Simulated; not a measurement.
The system is Fe2O3 (Hematite).

```
CELL_PARAMETERS angstrom
2.51900 1.45435 4.59067
-2.51900 1.45435 4.59067
0.00000 -2.90869 4.59067
ATOMIC_POSITIONS crystal
Fe 0.35530 0.35530 0.35530
Fe 0.14470 0.14470 0.14470
Fe 0.64470 0.64470 0.64470
Fe 0.85530 0.85530 0.85530
O 0.55590 0.25000 0.94410
O 0.25000 0.94410 0.55590
O 0.94410 0.55590 0.25000
O 0.44410 0.75000 0.05590
O 0.75000 0.05590 0.44410
O 0.05590 0.44410 0.75000
```

| Quantity | Value |
| --- | --- |
| Program | unnamed code |
| Task | relaxation of cell and atoms |
| Functional | BLYP |
| Dispersion | D4 |
| Potentials or basis | built-in PAW |
| Cutoff | 420 eV (not typed: the program's choice for these potentials) |
| k mesh | 7 × 7 × 7 |
| Occupations | fermi-dirac, width 0.05 eV |
| Spin | collinear spin, ferromagnetic start |
| Starting moments | [3.0, 3.0, 3.0, 3.0, 0.0, 0.0, 0.0, 0.0, 0.0, 0.0] μB |

At the start: volume 10.09 Å³/atom.

Question: Where does the relaxation end?

Answer: It ends after 24 steps and the volume is 9.53 Å³/atom (-5.6 %); space group R-3c (No. 167, to 0.05 Å); moment 4.01 μB per cell.

The path:
| step | energy change (eV) | largest force (eV/Å) | volume (Å³) |
| --- | --- | --- | --- |
| 1 | 0.0000 | 0.9205 | 100.91 |
| 2 | -0.4072 | 3.2712 | 99.05 |
| 3 | -0.4199 | 0.2646 | 99.10 |
| 4 | -0.4318 | 0.2790 | 98.98 |
| 5 | -0.5327 | 1.6653 | 97.58 |
| 6 | -0.5515 | 0.1529 | 97.27 |
| 7 | -0.5772 | 0.3788 | 96.22 |
| 8 | -0.5836 | 0.3104 | 96.16 |
| 9 | -0.6100 | 0.8121 | 95.82 |
| 10 | -0.6453 | 1.0072 | 95.30 |
| 11 | -0.6506 | 0.5141 | 95.31 |
| 12 | -0.6517 | 0.1872 | 95.35 |
| 13 | -0.6522 | 0.1816 | 95.37 |
| 14 | -0.6542 | 0.3663 | 95.60 |
| 15 | -0.6546 | 0.0413 | 95.62 |
| 16 | -0.6552 | 0.0446 | 95.59 |
| 17 | -0.6577 | 0.0137 | 95.37 |
| 18 | -0.6577 | 0.0121 | 95.37 |
| 19 | -0.6578 | 0.0027 | 95.36 |
| 20 | -0.6327 | 0.0026 | 95.36 |
| 21 | -0.6334 | 0.0117 | 95.27 |
| 22 | -0.6333 | 0.0089 | 95.28 |
| 23 | -0.6333 | 0.0005 | 95.28 |
| 24 | -0.6329 | 0.0005 | 95.28 |

Final structure:
```
Fe O
1.0
     2.47366    1.42817    4.49502
    -2.47366    1.42817    4.49502
     0.00000   -2.85634    4.49502
Fe O
4 6
Direct
  0.35725 0.35725 0.35725
  0.14275 0.14275 0.14275
  0.64275 0.64275 0.64275
  0.85725 0.85725 0.85725
  0.56636 0.25000 0.93364
  0.25000 0.93364 0.56636
  0.93364 0.56636 0.25000
  0.43364 0.75000 0.06636
  0.75000 0.06636 0.43364
  0.06636 0.43364 0.75000
```

Caveat: the plane-wave basis is chosen anew once the cell has moved, so the energies of steps on either side of that aren't comparable; the pressure holds a Pulay correction of +1.0 GPa for the finite cutoff; only a ferromagnetic start was run, and an antiferromagnetic order may lie lower in energy; the PAW data sets come from PBE, with cores solved anew for the run's functional, which leaves a small shift of forces and pressure.

Timing: the BLYP+D4 cell relaxation behind this (10 atoms in its input) took 6.9 min of wall time on 4 threads of Intel Xeon at 2.7 GHz, with a peak memory of 0.88 GiB. The command was `dft run input.yaml --threads 4 --pin off --max-ram 11264MiB --backend cpu --events-out ev --progress --plain --runs-dir out`. The host was shared, so the time is rough. The program was a development build.
